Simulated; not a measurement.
ZrRh, DFT, r2SCAN, all-electron LAPW, scalar-relativistic, run on 1 thread of Arm Neoverse V1 on a shared host.

The cell is COD entry 1523579, as deposited and not checked against the literature; nothing was relaxed.

Command: `dft run input.yaml --threads 1 --pin off --max-ram 2048MiB --backend cpu --events-out ev --progress --plain --runs-dir out`

```yaml
crystal:
  lattice:
    - [3.295, 0.0, 0.0]
    - [0.0, 3.295, 0.0]
    - [0.0, 0.0, 3.295]
  atoms:
    - { symbol: Zr, position: [0.5, 0.5, 0.5] }
    - { symbol: Rh, position: [0.0, 0.0, 0.0] }
kpoints:
  mp_grid: { grid: [11, 11, 11] }
  band_path:
    path:
      - [0.0, 0.0, 0.0]
      - [0.0, 0.5, 0.0]
      - [0.5, 0.5, 0.0]
      - [0.0, 0.0, 0.0]
      - [0.5, 0.5, 0.5]
      - [0.0, 0.5, 0.0]
      - [0.5, 0.5, 0.5]
      - [0.5, 0.5, 0.0]
    npoints: 5
scf:
  occupations: { method: fermi_dirac, width: 0.05 }
hamiltonian:
  xc: r2scan
  pseudopotentials: { kind: all_electron, lapw: { basis_error: 0.001 } }
output:
  forces: true
  stress: true
  eigenvalues: true
```

**Question.** How large is the problem that the program sets up?

**Answer.** 56 irreducible k-points, 257 plane waves at Γ, 33 bands.

**Question.** About how long does it take, and how much memory does it use?

**Answer.** 28 s of wall time for 11 SCF iterations, with a peak of 0.45 GiB. Times on shared machines scatter by tens of per cent.

**Question.** And the same cell and mesh by PAW with the default files, asked for forces, stress, eigenvalues, efg, write_density, write_potential, elf and the same band path, on the same hardware?

**Answer.** 11 s, peak memory 0.43 GiB.
